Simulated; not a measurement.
**SrPb: the effect of functional**

Crystal: SrPb.

```
CELL_PARAMETERS angstrom
2.50900 -6.11500 0.00000
2.50900 6.11500 0.00000
0.00000 0.00000 4.64800
ATOMIC_POSITIONS crystal
Pb 0.42200 0.57800 0.25000
Pb 0.57800 0.42200 0.75000
Sr 0.13200 0.86800 0.25000
Sr 0.86800 0.13200 0.75000
```

Alike in all runs:

* Program: an electronic-structure code
* Task: band structure
* Potentials or basis: built-in PAW
* k mesh: 4 × 4 × 4
* Occupations: fermi-dirac, width 0.05 eV
* Spin: no spin polarisation

One run gave: pressure 0.5 GPa; largest force 0.48 eV/Å. Which functional did it use?
A. r2SCAN
B. PBEsol
C. LDA

B.

```csv
functional,cutoff,pressure (GPa),largest force (eV/Å)
LDA,420 eV (not typed: the program's choice for these potentials),-1.0,0.41
PBEsol,420 eV (not typed: the program's choice for these potentials),0.5,0.48
r2SCAN,500 eV (not typed: the program's choice for these potentials),1.6,0.53
```

Caveats: the PAW data sets come from PBE, with cores solved anew for the run's functional, which leaves a small shift of forces and pressure.

Wall-clock times with 4 atoms in the input: PBEsol band structure, 12 s; LDA band structure, 20 s; r2SCAN band structure, 22 s. They ran on 2 threads of Arm Neoverse V2. This isn't a like-for-like benchmark. The hosts were shared, so the times are rough. The program was a development build.
